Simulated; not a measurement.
## All-electron card of YbAs

```
Yb As
1.0
     0.00000    2.84900    2.84900
     2.84900    0.00000    2.84900
     2.84900    2.84900    0.00000
Yb As
1 1
Cartesian
  0.0000 0.0000 0.0000
  2.8490 2.8490 2.8490
```

Atom numbers follow the list: Yb1, As2.

Conventional cell: a = 5.698 Å, b = 5.698 Å, c = 5.698 Å, α = 90.00°, β = 90.00°, γ = 90.00°. Around Yb (atom 1) lie 6 As at 2.85 Å. As (atom 2) has 6 Yb at 2.85 Å as nearest neighbours.

The cell is COD entry 9008770, as deposited and not checked against the literature; nothing was relaxed.

Where the f shell is localised, expect the real compound to differ from this run without U.

Spin–orbit coupling is left out, though it moves levels of the heavy atoms by tenths of an eV or more.

Methods: DFT, PBE, all-electron LAPW, scalar-relativistic; DFT, PBE, PAW with the program's default frozen-core files, scalar-relativistic.

For LAPW: a Γ-centred 10×10×10 k mesh, Fermi–Dirac smearing of 0.05 eV, basis error target 1 meV/atom, no spin polarisation. PAW takes a cutoff of 420 eV at this cell. The runs share mesh, smearing and spin set-up. Values come from LAPW unless marked.

```json
{
 "Band gap": "none: with an odd electron count and no spin polarisation the bands can't all be full, a metal in this set-up (spin order or a larger cell could open a gap)",
 "Volume per atom": "23.12 Å³"
}
```

(1) Give the computed value. Pressure at this cell.

(2) Density of states at the Fermi level (0.2 eV bin): what does the calculation give?

(3) Löwdin charges (with 0.03 e of the cell spilling out of the atomic basis, so their sizes and signs hang on that basis): what does the calculation give?

(4) Bader charges (from the PAW run): what does the calculation give?

## Answers

(1) 3.67 GPa.

(2) 3.18 states/eV per cell.

(3) Yb1 0.04, As2 -0.01 e.

(4) Yb1 +1.44, As2 -1.44 e.

Of two timed runs behind this (inputs of 2 atoms), the shorter took 11 s of wall time and the longer 20 s, on one thread (processor not recorded). The program was a development build.
